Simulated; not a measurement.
## InP₃ (R-3m), a vibration from a frozen displacement

Method: DFT r2SCAN, scalar-relativistic, plane waves, PAW. Settings: plane waves to 500 eV, k-mesh 6×6×6 (Γ-centred), Gaussian smearing 0.15 eV. No spin polarisation. Energies are free energies at this smearing, counted from the undisturbed cell; pressure is positive in compression.

Reference structure (relaxed at this level; it needn't be the usual structure):

```xyz
8
Lattice="3.7415 2.1602 3.3693 -3.7415 2.1602 3.3693 0.0000 -4.3203 3.3693" Properties=species:S:1:pos:R:3 pbc="T T T"
In    0.0000    0.0000    2.7316
In    0.0000    0.0000    7.3761
P     2.0713   -1.1958    6.2037
P     0.0000    2.3917    6.2037
P    -2.0713   -1.1958    6.2037
P    -2.0713    1.1958    3.9040
P     2.0713    1.1958    3.9040
P     0.0000   -2.3917    3.9040
```

Atom 1 (In) is moved by x along the Cartesian unit vector (0.577, 0.577, 0.577); the cell and all other atoms stay fixed. The cell's volume is 163.39 Å³; the moved atoms weigh 114.818 u together and the others 300.661 u.

```csv
x (Å),ΔE (meV/cell),total force on the moved atoms along the move (eV/Å),pressure (GPa)
-0.2000,78.07,0.7405,0.2820
-0.1500,45.26,0.5718,0.1549
-0.1000,20.95,0.3993,0.0632
-0.0500,5.56,0.2134,0.0072
0.0000,0.00,0.0045,-0.0118
0.0500,5.66,-0.2372,0.0085
0.1000,24.43,-0.5218,0.0708
0.1500,58.73,-0.8596,0.1790
0.1750,82.58,-1.0516,0.2516
0.2000,111.45,-1.2608,0.3374
```

**Question.** What frequency belongs to this motion?

**Answer.** The force constant is k = −dF/dx = 4.506 eV/Å², from the parabola through x = -0.0500, 0 and 0.0500. In every cell the moved atoms swing against the rest, so the mass is μ = m₁m₂/(m₁ + m₂) = 83.088 u, and ν̃ = 521.5 cm⁻¹ × √(|k|/μ) = 121 cm⁻¹. The pattern needn't be a normal mode: ν̃² is then a weighted mean of the squared nonzero frequencies at the zone centre of this cell, so it lies between the lowest and the highest of them.

**Question.** How far does the harmonic law reach?

**Answer.** At x = -0.200 Å, kx²/2 = 90.11 meV against the computed 78.07 meV (-13.4 %): the well softens in this direction at large amplitude.

In a metal these slopes depend on the k mesh and the smearing.

Cost: 10 runs of about 14 core-minutes in all, on Oxide Virtual Turin-like Processor (Zen 5) (shared hosts).